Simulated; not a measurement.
## Na3Bi: what symmetry allows forces and stress to be

```xyz
4
Lattice="0.0000 3.7953 3.7953 3.7953 0.0000 3.7953 3.7953 3.7953 0.0000" Properties=species:S:1:pos:R:3 pbc="T T T"
Na    1.8976    2.0476    1.8976
Na    5.6929    5.6929    5.6929
Na    3.7953    3.7953    3.7953
Bi    0.0000    0.0000    0.0000
```

Computed with DFT PBE, scalar-relativistic, plane waves, PAW.

Settings: cutoff 420 eV, Γ-centred mesh 8×8×8 on the computed 4-atom cell, Gaussian smearing of 0.10 eV; no spin polarisation.

This distorted cell has space group Imm2, with 4 operations.

Problem. Without a calculation: in which directions can each atom feel a force?

Solution. A force must be left unchanged by every operation that keeps its atom in place, so it lies in the space that those operations leave fixed. Atoms that the group maps onto each other feel forces of one size.
```
atom site symmetry operations at the site equivalent to atom allowed force (Cartesian)
 Na1            mm2                       4                   1   along (0.00, 1.00, 0.00)
 Na2            mm2                       4                   2   along (0.00, 1.00, 0.00)
 Na3            mm2                       4                   3   along (0.00, 1.00, 0.00)
 Bi4            mm2                       4                   4   along (0.00, 1.00, 0.00)
```

That leaves 4 independent force components of 12, tied by 1 condition that the forces sum to zero, so 3 remain. A relaxation in this cell that keeps the symmetry moves the atoms in these directions alone.

Problem. And the stress tensor?

Solution. It must be invariant under the point group, which leaves 3 independent components: yz, xy vanish; xx = zz.

Problem. Do the computed values obey this?

Solution. Yes. Forces (eV/Å):
```
Na1  0.000 -0.273  0.000
Na2  0.000  0.046  0.000
Na3  0.000  0.077  0.000
Bi4  0.000  0.149  0.000
```

Stress (GPa, compression positive, xx yy zz yz xz xy): 0.93 0.89 0.93 0.00 0.11 0.00. The program imposes the same operations on density, forces and stress, so this confirms the analysis and is no independent test of the calculation.

Spin–orbit coupling is left out, which can shift energies with elements as heavy as these.

Run time: the PBE single point behind this (4 atoms in its input) took 18 s of wall time on one thread (processor not recorded). The command was `dft run input.yaml --threads 1 --pin off --max-ram 1331MiB --backend cpu --events-out ev --progress --plain --runs-dir out`. The program was a development build.
